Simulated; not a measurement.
This session for an SCF with some post-processing of H4BrN, space group P-43m with the program's Python interface holds a mistake.

Run as a notebook:

**Cell 1**
```python
from pathlib import Path
import itertools

import dft as az
import matplotlib.pyplot as plt
import numpy as np
```

**Cell 2**
```python
lattice = az.Lattice.of(
    (4.0, 0.0, 0.0),
    (0.0, 4.0, 0.0),
    (0.0, 0.0, 4.0),
)
sites = [
    ("H", (0.148, 0.148, 0.148)),
    ("H", (0.148, 0.852, 0.852)),
    ("H", (0.852, 0.852, 0.148)),
    ("H", (0.852, 0.148, 0.852)),
    ("Br", (0.5, 0.5, 0.5)),
    ("N", (0.0, 0.0, 0.0)),
]
system = az.Crystal(lattice=lattice)
for symbol, position in sites:
    system = system.atom(symbol, position)
```

**Cell 3**
```python
system.resolved().sites[-1]
```
Output:
```text
Site(symbol='N', position=(0.0, 0.0, 0.0), moment=None, axis=None, held=None, saved=None)
```

**Cell 4**
```python
base = (
    system.calculation()
    .functional("pbesol")
    .kpoints(4, 4, 4)
    .basis(470)
    .occupations("fermi_dirac", width=2.0)
    .scf(max_iterations=70)
    .density()
    .stress()
    .electron_localization_function()
    .output_files(volumetric_format="npy")
    .band_table()
)
res = base.run()
data = res.report
```

**Cell 5**
```python
data["n_kpoints"], data["n_symmetry_ops"], data["n_pw"]
```
Output:
```text
(10, 24, 1419)
```

**Cell 6**
```python
print("%-22s %14.5f eV" % ("F = E - TS", data["free_energy_ev"]))
print("%-22s %14.5f eV" % ("E", data["internal_energy_ev"]))
print("%-22s %14.5f eV" % ("Harris-Foulkes", data["harris_foulkes_ev"]))
print("%-22s %14.5f eV" % ("Fermi level", data["fermi_energy_ev"]))
```
Output:
```text
F = E - TS                -3184.54750 eV
E                         -3173.74642 eV
Harris-Foulkes            -3184.54750 eV
Fermi level                   3.46623 eV
```

**Cell 7**
```python
rho = res.density()
total = sum(channel.density_e_per_ang3 for channel in rho.channels[:2])
grid_cell = np.asarray(rho.fft_grid_basis) @ res.lattice.cell_ang
mesh = np.stack(np.meshgrid(*[np.arange(n) / n for n in rho.dims], indexing="ij"), axis=-1)
for site in res.lattice.sites:
    offset = mesh - site.position_ang @ np.linalg.inv(grid_cell)
    offset -= offset.round()
    distance = np.min([np.linalg.norm((offset + shift) @ grid_cell, axis=-1) for shift in itertools.product((-1, 0, 1), repeat=3)], axis=0)
    inside = [total[distance < radius].sum() * rho.cell_volume_ang3 / total.size for radius in (0.8, 1.0, 1.2)]
    print(site.symbol, "electrons within 0.8, 1.0, 1.2 A:", np.round(inside, 2))
```
Output:
```text
H electrons within 0.8, 1.0, 1.2 A: [1.43 2.39 3.57]
H electrons within 0.8, 1.0, 1.2 A: [1.43 2.39 3.57]
H electrons within 0.8, 1.0, 1.2 A: [1.43 2.39 3.57]
H electrons within 0.8, 1.0, 1.2 A: [1.43 2.39 3.57]
Br electrons within 0.8, 1.0, 1.2 A: [2.19 3.75 4.92]
N electrons within 0.8, 1.0, 1.2 A: [4.09 5.53 6.64]
```

**Cell 8**
```python
principal = np.linalg.eigvalsh(np.array(data["stress_gpa"]))
mises = np.sqrt(0.5 * sum((principal[i] - principal[i - 1]) ** 2 for i in range(3)))
print("principal stresses (GPa, compression positive):", np.round(principal, 3))
print(f"mean {principal.mean():.3f} GPa, von Mises {mises:.3f} GPa, PV = {principal.mean() * data['setup']['cell_volume_ang3'] / 160.21766:.4f} eV")
```
Output:
```text
principal stresses (GPa, compression positive): [11.273 11.273 11.273]
mean 11.273 GPa, von Mises 0.000 GPa, PV = 4.5033 eV
```

**Cell 9**
```python
field = sum(channel.density_e_per_ang3 for channel in res.density().channels[:2])
fig, ax = plt.subplots(figsize=(4, 3.4))
shown = ax.imshow(np.log10(np.clip(field[:, :, 0].T, 1e-3, None)), origin="lower", extent=(0, 1, 0, 1))
fig.colorbar(shown, label="log10 density (e/A^3)")
ax.set(xlabel="fraction of grid vector 1", ylabel="fraction of grid vector 2")
fig.savefig("density_plane.png", dpi=100)
print(f"plane through the origin: {field[:, :, 0].min():.4f} to {field[:, :, 0].max():.4f} e/A^3")
```
Output:
```text
plane through the origin: 0.0258 to 3.7325 e/A^3
```

**Cell 10**
```python
folder = Path(res.write_results("elf"))
elf = np.load(folder / "elf.npy")
peak = np.unravel_index(elf.argmax(), elf.shape)
print(f"largest ELF {elf.max():.3f} at grid fractions", np.round(np.array(peak) / elf.shape, 3))
for level in (0.2, 0.5, 0.7, 0.8, 0.9):
    print(f"share of the cell with ELF over {level}: {np.mean(elf > level):.3f}")

levels = np.array(data["eigenvalues_ev"])
filled = round(data["n_electrons"] / 2)
top, bottom = levels[:, filled - 1], levels[:, filled]
print("top of band", filled, "at k =", data["kpoints_frac"][top.argmax()], f"{top.max():.4f} eV")
print("bottom of band", filled + 1, "at k =", data["kpoints_frac"][bottom.argmin()], f"{bottom.min():.4f} eV")
print(f"gap by band count {bottom.min() - top.max():.3f} eV, least direct gap {(bottom - top).min():.3f} eV")
```
Output:
```text
largest ELF 0.988 at grid fractions [0.133 0.133 0.133]
share of the cell with ELF over 0.2: 0.445
share of the cell with ELF over 0.5: 0.276
share of the cell with ELF over 0.7: 0.172
share of the cell with ELF over 0.8: 0.108
share of the cell with ELF over 0.9: 0.024
top of band 8 at k = [0.0, -0.5, -0.5] 0.1543 eV
bottom of band 9 at k = [0.0, 0.0, 0.0] 4.9747 eV
gap by band count 4.820 eV, least direct gap 4.849 eV
```

No error stopped it. What is wrong with the input all the same?

The fault: the smearing width is far too large. Mended:

```diff
--- before
+++ after
@@
     .basis(470)
-    .occupations("fermi_dirac", width=2.0)
+    .occupations("fermi_dirac", width=0.05)
     .scf(max_iterations=70)
```

Run as a notebook:

(earlier cells as before)

```python
base = (
    system.calculation()
    .functional("pbesol")
    .kpoints(4, 4, 4)
    .basis(470)
    .occupations("fermi_dirac", width=0.05)
    .scf(max_iterations=70)
    .density()
    .stress()
    .electron_localization_function()
    .output_files(volumetric_format="npy")
    .band_table()
)
res = base.run()
data = res.report
```

```python
data["n_kpoints"], data["n_symmetry_ops"], data["n_pw"]
```

    (10, 24, 1419)

```python
print("%-22s %14.5f eV" % ("F = E - TS", data["free_energy_ev"]))
print("%-22s %14.5f eV" % ("E", data["internal_energy_ev"]))
print("%-22s %14.5f eV" % ("Harris-Foulkes", data["harris_foulkes_ev"]))
print("%-22s %14.5f eV" % ("Fermi level", data["fermi_energy_ev"]))
```

    F = E - TS                -3181.01508 eV
    E                         -3181.01508 eV
    Harris-Foulkes            -3181.01508 eV
    Fermi level                   3.16743 eV

```python
rho = res.density()
total = sum(channel.density_e_per_ang3 for channel in rho.channels[:2])
grid_cell = np.asarray(rho.fft_grid_basis) @ res.lattice.cell_ang
mesh = np.stack(np.meshgrid(*[np.arange(n) / n for n in rho.dims], indexing="ij"), axis=-1)
for site in res.lattice.sites:
    offset = mesh - site.position_ang @ np.linalg.inv(grid_cell)
    offset -= offset.round()
    distance = np.min([np.linalg.norm((offset + shift) @ grid_cell, axis=-1) for shift in itertools.product((-1, 0, 1), repeat=3)], axis=0)
    inside = [total[distance < radius].sum() * rho.cell_volume_ang3 / total.size for radius in (0.8, 1.0, 1.2)]
    print(site.symbol, "electrons within 0.8, 1.0, 1.2 A:", np.round(inside, 2))
```

    H electrons within 0.8, 1.0, 1.2 A: [1.42 2.36 3.53]
    H electrons within 0.8, 1.0, 1.2 A: [1.42 2.36 3.53]
    H electrons within 0.8, 1.0, 1.2 A: [1.42 2.36 3.53]
    H electrons within 0.8, 1.0, 1.2 A: [1.42 2.36 3.53]
    Br electrons within 0.8, 1.0, 1.2 A: [2.22 3.84 5.08]
    N electrons within 0.8, 1.0, 1.2 A: [4.1  5.54 6.64]

```python
principal = np.linalg.eigvalsh(np.array(data["stress_gpa"]))
mises = np.sqrt(0.5 * sum((principal[i] - principal[i - 1]) ** 2 for i in range(3)))
print("principal stresses (GPa, compression positive):", np.round(principal, 3))
print(f"mean {principal.mean():.3f} GPa, von Mises {mises:.3f} GPa, PV = {principal.mean() * data['setup']['cell_volume_ang3'] / 160.21766:.4f} eV")
```

    principal stresses (GPa, compression positive): [2.256 2.256 2.256]
    mean 2.256 GPa, von Mises 0.000 GPa, PV = 0.9010 eV

```python
field = sum(channel.density_e_per_ang3 for channel in res.density().channels[:2])
fig, ax = plt.subplots(figsize=(4, 3.4))
shown = ax.imshow(np.log10(np.clip(field[:, :, 0].T, 1e-3, None)), origin="lower", extent=(0, 1, 0, 1))
fig.colorbar(shown, label="log10 density (e/A^3)")
ax.set(xlabel="fraction of grid vector 1", ylabel="fraction of grid vector 2")
fig.savefig("density_plane.png", dpi=100)
print(f"plane through the origin: {field[:, :, 0].min():.4f} to {field[:, :, 0].max():.4f} e/A^3")
```

    plane through the origin: 0.0132 to 3.7135 e/A^3

```python
folder = Path(res.write_results("elf"))
elf = np.load(folder / "elf.npy")
peak = np.unravel_index(elf.argmax(), elf.shape)
print(f"largest ELF {elf.max():.3f} at grid fractions", np.round(np.array(peak) / elf.shape, 3))
for level in (0.2, 0.5, 0.7, 0.8, 0.9):
    print(f"share of the cell with ELF over {level}: {np.mean(elf > level):.3f}")

levels = np.array(data["eigenvalues_ev"])
filled = round(data["n_electrons"] / 2)
top, bottom = levels[:, filled - 1], levels[:, filled]
print("top of band", filled, "at k =", data["kpoints_frac"][top.argmax()], f"{top.max():.4f} eV")
print("bottom of band", filled + 1, "at k =", data["kpoints_frac"][bottom.argmin()], f"{bottom.min():.4f} eV")
print(f"gap by band count {bottom.min() - top.max():.3f} eV, least direct gap {(bottom - top).min():.3f} eV")
```

    largest ELF 0.992 at grid fractions [0.133 0.133 0.133]
    share of the cell with ELF over 0.2: 0.500
    share of the cell with ELF over 0.5: 0.338
    share of the cell with ELF over 0.7: 0.224
    share of the cell with ELF over 0.8: 0.143
    share of the cell with ELF over 0.9: 0.029
    top of band 8 at k = [0.0, -0.5, -0.5] 1.0769 eV
    bottom of band 9 at k = [0.0, 0.0, 0.0] 5.1632 eV
    gap by band count 4.086 eV, least direct gap 4.172 eV

Reading the output:
- Total energies depend on the potentials; only differences at equal settings carry meaning. A total without «per atom» is that of the cell as typed.
- Semilocal gaps usually lie well under measured ones.
- An absolute Fermi energy rests on an arbitrary zero of the periodic potential and has no direct meaning.
- In a crystal with a gap the Fermi level's place inside it depends on smearing and mesh.
- Grid values close to the nuclei reflect the PAW or pseudopotential construction, not the all-electron fields.
- The structure is a deposited one; some such entries were measured under pressure or heat, so a shift against it needn't be the functional's error alone.
- Gaps and levels are Kohn-Sham values on a finite set of k-points, without spin-orbit coupling.
- Hardware and time: 7 s on 1 thread of Intel(R) Xeon(R) Platinum 8259CL CPU @ 2.50GHz (Skylake/Cascade Lake), on a shared host, peak memory 0.42 GiB.
